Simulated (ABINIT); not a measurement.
Crystal: BaO2.

```
Ba O
1.0
    -1.90080    1.90080    3.38930
     1.90080   -1.90080    3.38930
     1.90080    1.90080   -3.38930
Ba O
1 2
Direct
  0.00000 0.00000 0.00000
  0.60930 0.60930 0.00000
  0.39070 0.39070 0.00000
```

Base run:

* Program: ABINIT 10.8.3 (patched build)
* Functional: PBEsol
* Potentials or basis: JTH PAW PBE v2.0
* Cutoff: 626 eV
* k mesh: 10 × 10 × 10
* Occupations: fermi-dirac, width 0.05 eV
* Spin: no spin polarisation

Its results: band gap on the k mesh 2.01 eV, direct; pressure -0.3 GPa; largest force 0.245 eV/Å.

After a change of settings the same cell gave: band gap on the k mesh 2.60 eV, direct; pressure 2.2 GPa; largest force 0.141 eV/Å. Which change was it?
A. functional from PBEsol to r2SCAN; cutoff from 626 eV to 762 eV; fine-grid cutoff from 1224.51 eV to 1360.57 eV
B. functional from PBEsol to LDA; potentials or basis from JTH PAW PBE v2.0 to JTH PAW LDA v2.0
C. functional from PBEsol to PBE

A.

Caveats: this set's barium file shifts pressures by 1.5 GPa and gaps by 0.1 eV against other sets; the PAW data sets were made with another functional, which shifts forces and pressure a little; spin-orbit coupling is left out, which moves the levels of the heavy elements; the atomic spheres overlap.

Wall-clock times with 3 atoms in the input: PBE single point, 91 s; LDA band structure, 2.5 min; PBEsol band structure, 2.7 min; r2SCAN band structure, 8.1 min. They ran on one thread of Arm Neoverse V2 or Intel Xeon 6975P-C (Granite Rapids). Launch command: `abinit run.abi > log 2>&1`. Each time covers all that its run computed. The hosts were shared, so the times are rough.
